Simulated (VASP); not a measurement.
# HfS3 (P2_1/m) in VASP: a series of runs

The runs below take HfS3 through relaxation of cell and atoms, single point, with PBE+D3(BJ).

Everything below comes from runs of VASP 6.6.1. Logs are shortened: lines on timing, memory, paths and dates and some standing lists are left out, and cuts for length are marked.

**1. The crystal as given**

It takes space group P2_1/m (No. 11, monoclinic). Conventional cell: a = 5.134 Å, b = 3.599 Å, c = 9.169 Å, α = 90.00°, β = 97.56°, γ = 90.00°. Hf (site symmetry m) is surrounded by 8 S at 2.58 to 2.72 Å. Around S (site symmetry m) lie 1 S at 2.07 Å. Around S (site symmetry m) lie 4 Hf at 2.58 to 2.72 Å. S (site symmetry m) has 1 S at 2.07 Å as nearest neighbours.

The cell is a database's computed one.

**2. Relaxation of cell and atoms, PBE+D3(BJ)**

Contents of INCAR:

```
SYSTEM = HfS3
PREC     = Accurate       ! precision mode
ENCUT    = 600            ! plane-wave cutoff, eV
EDIFF    = 1E-7           ! SCF threshold, eV
ISMEAR   = -1             ! smearing method
SIGMA    = 0.02           ! smearing width, eV
LREAL    = .FALSE.        ! projectors in reciprocal space
LASPH    = .TRUE.         ! aspherical terms in the spheres
NELM     = 100            ! most SCF steps
ALGO     = Normal         ! electronic algorithm
ISIF     = 3              ! what is computed and relaxed
LWAVE    = .FALSE.        ! write WAVECAR
LCHARG   = .FALSE.        ! write CHGCAR
GGA      = PE             ! functional
IVDW     = 12             ! dispersion correction
IBRION   = 2              ! ionic algorithm
NSW      = 80             ! ionic steps
EDIFFG   = -0.005         ! ionic threshold
```

Contents of KPOINTS:

```
regular mesh
0
G
  4 6 4
  0 0 0
```

Contents of POSCAR:

```
HfS3
1.0
    5.1340115123      0.0000000000      0.0000000000
    0.0000000000      3.5988844500      0.0000000000
   -1.2058819440      0.0000000000      9.0894540011
Hf S
2 6
Direct
    0.2855848500      0.7500000000      0.6513595400
    0.7144151500      0.2500000000      0.3486404600
    0.8757290400      0.7500000000      0.1781847800
    0.1242709600      0.2500000000      0.8218152200
    0.2377023600      0.2500000000      0.4480989900
    0.7622976400      0.7500000000      0.5519010100
    0.5271572200      0.2500000000      0.8219514500
    0.4728427800      0.7500000000      0.1780485500
```

Potentials or basis: VASP PAW PBE potentials, release 64 (Hf_pv, S).

On the command line:

```
> cat potpaw_PBE.64/Hf_pv/POTCAR potpaw_PBE.64/S/POTCAR > POTCAR
> mpirun -np 1 vasp_std > vasp.out
```

OUTCAR:

```text
SYSTEM = HfS3
   PREC = Accurate
   ENCUT = 600
   EDIFF = 1E-7
   ISMEAR = -1
   LREAL = .FALSE.
   LASPH = .TRUE.
   NELM = 100
   ISIF = 3
   GGA = PE
   IVDW = 12
   IBRION = 2
   NSW = 80
   EDIFFG = -0.005
 IVDW          = 12

 ion  position               nearest neighbor table
   1  0.286  0.750  0.651-   5 2.58   5 2.58   4 2.59   4 2.59   7 2.59   7 2.59   6 2.72   6 2.72

   2  0.714  0.250  0.349-   6 2.58   6 2.58   3 2.59   3 2.59   8 2.59   8 2.59   5 2.72   5 2.72

   3  0.876  0.750  0.178-   8 2.07   2 2.59   2 2.59
   4  0.124  0.250  0.822-   7 2.07   1 2.59   1 2.59
   5  0.238  0.250  0.448-   1 2.58   1 2.58   2 2.72   2 2.72
   6  0.762  0.750  0.552-   2 2.58   2 2.58   1 2.72   1 2.72
   7  0.527  0.250  0.822-   4 2.07   1 2.59   1 2.59
   8  0.473  0.750  0.178-   3 2.07   2 2.59   2 2.59

  LATTYP: Found a simple monoclinic cell.
 ALAT       =     5.1340115123
 B/A-ratio  =     0.7009887768
 C/A-ratio  =     1.7859516263
 COS(beta)  =    -0.1315159004

  Lattice vectors:

 A1 = (   5.1340115123,   0.0000000000,   0.0000000000)
 A2 = (   0.0000000000,   3.5988844500,   0.0000000000)
 A3 = (  -1.2058819440,   0.0000000000,   9.0894540011)

Analysis of symmetry for initial positions (statically):
=====================================================================
 Subroutine PRICEL returns:
 Original cell was already a primitive cell.

 Routine SETGRP: Setting up the symmetry group for a
 simple monoclinic supercell.

 Subroutine GETGRP returns: Found  4 space group operations
 (whereof  2 operations were pure point group operations)
 out of a pool of  4 trial point group operations.

The static configuration has the point symmetry S_2 .
 The point group associated with its full space group is C_2h.

Analysis of symmetry for dynamics (positions and initial velocities):
=====================================================================
 Subroutine PRICEL returns:
 Original cell was already a primitive cell.

 Routine SETGRP: Setting up the symmetry group for a
 simple monoclinic supercell.

 Subroutine GETGRP returns: Found  4 space group operations
 (whereof  2 operations were pure point group operations)
 out of a pool of  4 trial point group operations.

The dynamic configuration has the point symmetry S_2 .
 The point group associated with its full space group is C_2h.

 Subroutine INISYM returns: Found  4 space group operations
 (whereof  2 operations are pure point group operations),
 and found     1 'primitive' translations

----------------------------------------------------------------------------------------

                                     Primitive cell

  volume of cell :     167.9432

  direct lattice vectors                    reciprocal lattice vectors
     5.134011512  0.000000000  0.000000000     0.194779462  0.000000000  0.025841050
     0.000000000  3.598884450  0.000000000     0.000000000  0.277863881  0.000000000
[... 110 lines left out ...]
   EMIN   =  10.00;   EMAX   =-10.00  energy-range for DOS
   EFERMI =   0.00;   METHOD = LEGACY
   ISMEAR =    -1;   SIGMA  =   0.02  broadening in eV -4-tet -1-fermi 0-gaus
   EFERMI_NEDOS =   21; number of points for ismear=-14 and -15
   IALGO  =     38    algorithm
   IMIX   =      4    mixing-type and parameters
     AMIX     =   0.40;   BMIX     =  1.00
     AMIX_MAG =   1.60;   BMIX_MAG =  1.00
  volume/ion in A,a.u.               =      20.99       141.67
  Fermi-wavevector in a.u.,A,eV,Ry     =   1.135229  2.145271 17.534427  1.288744
  Thomas-Fermi vector in A             =   2.271933
   LORBIT       =      0    0 simple, 1 ext, 2 COOP (PROOUT), +10 PAW based schemes
   GGA     = PE    functional components
   LHFCALC =     F    Hartree Fock is set to
   AEXX    =    0.0000 exact exchange contribution
   IVDW    =    12    specifies the selected vdW correction
   LEPSILON=     F    determine dielectric tensor
   LRPA    =     F    only Hartree local field effects (RPA)
 conjugate gradient relaxation of ions
 non-spin polarized calculation
  energy-cutoff  :      600.00
  volume of cell :      167.94
 maximum number of plane-waves:      5636
 NGX is ok and might be reduce to    42
   NGX = 21   NGY = 15   NGZ = 37

--------------------------------------- Ionic step        1  -------------------------------------------

 number of electron      55.9999999 magnetization

 Free energy of the ion-electron system (eV)
  ---------------------------------------------------
  ext. energy  EPLUGINS =         0.00000000
  ---------------------------------------------------
  free energy    TOTEN  =       -54.17644995 eV

  energy without entropy =      -54.17644995  energy(sigma->0) =      -54.17644995

------------------------ aborting loop because EDIFF is reached ----------------------------------------

 Edisp (eV)   -2.68516

 E8    (eV) :    -1.1171
[... 123 lines left out ...]
  FREE ENERGIE OF THE ION-ELECTRON SYSTEM (eV)
  ---------------------------------------------------
  free  energy   TOTEN  =       -56.8857306320 eV

  energy  without entropy=      -56.8857306320  energy(sigma->0) =      -56.88573063

 E-fermi :   4.7718     XC(G=0):  -9.9996

 val. band max:        4.3087226233   @ k =   0.2500   0.0000   0.0000
 cond. band min:       5.3671364270   @ k =   0.0000   0.0000   0.5000
 fundamental gap:      1.0584138036
 Fermi energy:         4.7717797690

 k-point     1 :       0.0000    0.0000    0.0000
  band No.  band energies     occupation
      1     -26.1945      2.00000
      2     -26.1651      2.00000
      3     -26.0732      2.00000
      4     -26.0658      2.00000
      5     -25.9986      2.00000
      6     -25.9791      2.00000
[... 853 lines left out ...]
     32       7.7697      0.00000
     33       7.8952      0.00000

 [... further k-points ...]

[... ionic steps 4 to 30 ...]

--------------------------------------- Ionic step       31  -------------------------------------------

 number of electron      55.9999994 magnetization

------------------------ aborting loop because EDIFF is reached ----------------------------------------
[... 87 lines left out ...]
--------------------------------------- Ionic step       33  -------------------------------------------

 number of electron      55.9999994 magnetization

 Free energy of the ion-electron system (eV)
  ---------------------------------------------------
  ext. energy  EPLUGINS =         0.00000000
  ---------------------------------------------------
  free energy    TOTEN  =       -54.07915164 eV

  energy without entropy =      -54.07915164  energy(sigma->0) =      -54.07915164

 E-fermi :   4.9391     XC(G=0): -10.0842

 val. band max:        4.4470041955   @ k =   0.2500   0.0000   0.0000
 cond. band min:       5.4876415713   @ k =   0.0000   0.0000   0.5000
 fundamental gap:      1.0406373758
 Fermi energy:         4.9391198295

 k-point     1 :       0.0000    0.0000    0.0000
  band No.  band energies     occupation
      1     -26.0630      2.00000
      2     -26.0325      2.00000
      3     -25.9378      2.00000
      4     -25.9300      2.00000
      5     -25.8690      2.00000
      6     -25.8483      2.00000
[... 894 lines left out ...]
  FREE ENERGIE OF THE ION-ELECTRON SYSTEM (eV)
  ---------------------------------------------------
  free  energy   TOTEN  =       -56.9164744490 eV

  energy  without entropy=      -56.9164744490  energy(sigma->0) =      -56.91647445

 reached required accuracy - stopping structural energy minimisation
```

OSZICAR:

```text
N       E                     dE             d eps       ncg     rms          rms(c)
DAV:   1     0.359125179026E+03    0.35913E+03   -0.30096E+04  2648   0.171E+03
DAV:   2    -0.287191602026E+02   -0.38784E+03   -0.38210E+03  3476   0.345E+02
DAV:   3    -0.565603660601E+02   -0.27841E+02   -0.27712E+02  3294   0.786E+01
DAV:   4    -0.572200525324E+02   -0.65969E+00   -0.65804E+00  3448   0.139E+01
[... 318 lines left out ...]
DAV:   1    -0.540791494320E+02    0.56440E-05   -0.91022E-04  2640   0.156E-01    0.196E-02
DAV:   2    -0.540791524679E+02   -0.30359E-05   -0.51669E-05  3274   0.376E-02    0.890E-03
DAV:   3    -0.540791519354E+02    0.53245E-06   -0.13713E-06  3503   0.671E-03    0.584E-03
DAV:   4    -0.540791516685E+02    0.26695E-06   -0.67664E-07  3317   0.386E-03    0.246E-03
DAV:   5    -0.540791516431E+02    0.25420E-07   -0.76278E-08  1951   0.156E-03
  33 F= -.56916474E+02 E0= -.56916474E+02  d E =-.178368E-04
```

It took 39 min on 1 thread of Intel Xeon 6975P-C (Granite Rapids), shared host; peak memory 0.48 GiB.

What came out:

```yaml
Free_energy: -56.9165 eV
Relaxed_volume: 19.91 Å³/atom
Relaxed_cell: a = 5.059 Å, b = 3.573 Å, c = 8.884 Å, α = 90.00°, β = 97.32°, γ = 90.00°
Space_group_after_relaxing_to_0.05_Å: P2_1/m (No. 11)
Energy_gained_by_relaxing: 6.9 meV/atom
Ionic_steps: 33
Pressure_after_relaxing: 0.0 GPa
Largest_force_after_relaxing: 0.005 eV/Å
Band_gap_on_the_k_mesh: 1.04 eV, indirect (least direct gap 1.17 eV)
Dispersion_energy_per_atom: -0.355 eV
```

Forces on the atoms (eV/Å):
```
Hf  -0.001  0.000 -0.005
Hf   0.001  0.000  0.005
S    0.003  0.000 -0.002
S   -0.003  0.000  0.002
S    0.000  0.000 -0.001
S    0.000  0.000  0.001
S   -0.003  0.000  0.003
S    0.003  0.000 -0.003
```

The path:
```csv
step,energy change (eV),largest force (eV/Å),pressure (GPa),volume (Å³)
1,0.0000,0.2876,-1.25,167.94
2,-0.0241,0.2284,0.32,164.00
3,-0.0241,0.2256,0.28,164.10
4,-0.0340,0.1154,-0.17,163.54
5,-0.0341,0.1257,-0.23,163.47
6,-0.0359,0.1307,0.24,162.60
7,-0.0361,0.0990,0.12,162.81
8,-0.0390,0.0986,0.06,162.57
9,-0.0446,0.1523,-0.13,161.82
10,-0.0404,0.4548,-0.45,160.33
11,-0.0455,0.2380,-0.22,161.39
12,-0.0477,0.2065,-0.17,161.05
13,-0.0521,0.1120,-0.02,160.04
14,-0.0499,0.1637,0.35,158.01
15,-0.0531,0.0684,0.11,159.33
16,-0.0536,0.0478,-0.01,159.46
17,-0.0538,0.0361,-0.14,159.61
18,-0.0542,0.0208,-0.03,159.45
19,-0.0543,0.0280,0.06,159.33
20,-0.0545,0.0206,0.00,159.34
21,-0.0545,0.0217,0.00,159.34
22,-0.0546,0.0133,0.00,159.34
23,-0.0547,0.0166,0.01,159.34
24,-0.0547,0.0080,-0.02,159.37
25,-0.0547,0.0097,-0.04,159.39
26,-0.0548,0.0123,-0.01,159.35
27,-0.0548,0.0137,0.00,159.33
28,-0.0548,0.0164,0.03,159.30
29,-0.0548,0.0141,0.02,159.30
30,-0.0548,0.0093,0.00,159.29
31,-0.0548,0.0115,0.00,159.29
32,-0.0549,0.0056,0.00,159.29
33,-0.0549,0.0046,0.01,159.29
```

Final structure:
```
CELL_PARAMETERS angstrom
5.05886 0.00000 0.01619
0.00000 3.57322 0.00000
-1.15965 0.00000 8.80837
ATOMIC_POSITIONS crystal
Hf 0.28475 0.75000 0.65600
Hf 0.71525 0.25000 0.34400
S 0.87829 0.75000 0.16644
S 0.12171 0.25000 0.83356
S 0.23744 0.25000 0.44511
S 0.76256 0.75000 0.55489
S 0.53283 0.25000 0.82958
S 0.46717 0.75000 0.17042
```

Levels at points of the mesh, in eV from the valence-band top:
```csv
k point,band 25,band 26,band 27,band 28,band 29,band 30,band 31,band 32
"(0.00, 0.00, 0.00)",-0.46,-0.32,-0.10,-0.09,1.08,1.80,3.81,3.85
"(0.50, 0.00, 0.00)",-0.68,-0.27,-0.20,-0.17,1.23,1.58,1.79,1.81
"(0.00, 0.50, 0.00)",-1.79,-1.79,-0.91,-0.91,3.62,3.62,4.16,4.16
"(0.50, 0.50, 0.00)",-1.72,-1.72,-1.02,-1.02,1.61,1.61,3.55,3.55
"(0.00, 0.00, 0.50)",-0.44,-0.34,-0.17,-0.14,1.04,1.83,3.83,3.84
"(0.50, 0.00, 0.50)",-1.22,-0.57,-0.33,-0.28,1.27,1.53,1.80,1.86
"(0.00, 0.50, 0.50)",-1.95,-1.95,-0.90,-0.90,3.68,3.68,4.19,4.19
"(0.50, 0.50, 0.50)",-1.61,-1.61,-1.15,-1.15,1.63,1.63,3.65,3.65
```

Caveat: spin-orbit coupling is left out, which moves the levels of the heavy elements. A hybrid or GW would open this gap; PBE tends to underestimate it.

**3. Single point, PBE+D3(BJ)**

This run uses another cell than the first one, of 20.00 Å³/atom, 0.953 times its volume.

Contents of INCAR:

```
SYSTEM = HfS3
PREC     = Accurate       ! precision mode
ENCUT    = 520            ! plane-wave cutoff, eV
EDIFF    = 1E-7           ! SCF threshold, eV
ISMEAR   = -1             ! smearing method
SIGMA    = 0.02           ! smearing width, eV
LREAL    = .False.        ! projectors in reciprocal space
LASPH    = .True.         ! aspherical terms in the spheres
NELM     = 100            ! most SCF steps
ALGO     = Fast           ! electronic algorithm
ISIF     = 2              ! what is computed and relaxed
LWAVE    = .False.        ! write WAVECAR
LCHARG   = .False.        ! write CHGCAR
GGA      = PE             ! functional
IVDW     = 12             ! dispersion correction
NBANDS   = 38             ! bands
```

Contents of KPOINTS:

```
Automatic mesh
0
Gamma
  4 6 4
  0 0 0
```

Contents of POSCAR:

```
HfS3
1.0
    5.0636909179      0.0000000000      0.0245167826
    0.0000000000      3.5811383650      0.0000000000
   -1.1459595029      0.0000000000      8.8197680539
Hf S
2 6
Direct
    0.2838205888      0.7500000000      0.6562544100
    0.7161794112      0.2500000000      0.3437455900
    0.8810778623      0.7500000000      0.1661677367
    0.1189221377      0.2500000000      0.8338322633
    0.2378405961      0.2500000000      0.4452224069
    0.7621594039      0.7500000000      0.5547775931
    0.5315949433      0.2500000000      0.8298134350
    0.4684050567      0.7500000000      0.1701865650
```

Potentials or basis: VASP PAW PBE potentials, release 64 (Hf_pv, S).

On the command line:

```
> cat potpaw_PBE.64/Hf_pv/POTCAR potpaw_PBE.64/S/POTCAR > POTCAR
> mpirun -np 1 vasp_std > vasp.out
```

Wall time 5.5 min (1 thread of Intel Xeon Platinum 8488C (Sapphire Rapids), shared host); peak memory 0.38 GiB.

The run converged. Its results:

* Free energy: -56.9114 eV
* Pressure: -0.7 GPa
* Largest force: 0.163 eV/Å
* Band gap on the k mesh: 1.06 eV, indirect (least direct gap 1.17 eV)
* Dispersion energy per atom: -0.353 eV

Forces in eV/Å, atoms in the order of the input:
```
Hf   0.000  0.000  0.009
Hf   0.000  0.000 -0.009
S   -0.155  0.000  0.049
S    0.155  0.000 -0.049
S   -0.002  0.000  0.034
S    0.002  0.000 -0.034
S   -0.155  0.000 -0.046
S    0.155  0.000  0.046
```

Stress tensor (GPa, compression positive):
```
-0.93  0.00  0.00
 0.00 -0.69  0.00
 0.00  0.00 -0.61
```

Levels at points of the mesh, in eV from the valence-band top:
```tsv
k point	band 26	band 27	band 28	band 29	band 30	band 31
(0.00, 0.00, 0.00)	-0.32	-0.09	-0.08	1.10	1.81	3.79
(0.50, 0.00, 0.00)	-0.27	-0.20	-0.18	1.19	1.56	1.80
(0.00, 0.50, 0.00)	-1.78	-0.91	-0.91	3.61	3.61	4.14
(0.50, 0.50, 0.00)	-1.71	-1.02	-1.02	1.57	1.57	3.55
(0.00, 0.00, 0.50)	-0.34	-0.16	-0.14	1.06	1.84	3.83
(0.50, 0.00, 0.50)	-0.58	-0.34	-0.29	1.23	1.51	1.82
(0.00, 0.50, 0.50)	-1.93	-0.89	-0.89	3.67	3.67	4.17
(0.50, 0.50, 0.50)	-1.60	-1.15	-1.15	1.58	1.58	3.65
```

Caveat: spin-orbit coupling is left out, which moves the levels of the heavy elements. A k mesh can miss the band edges.
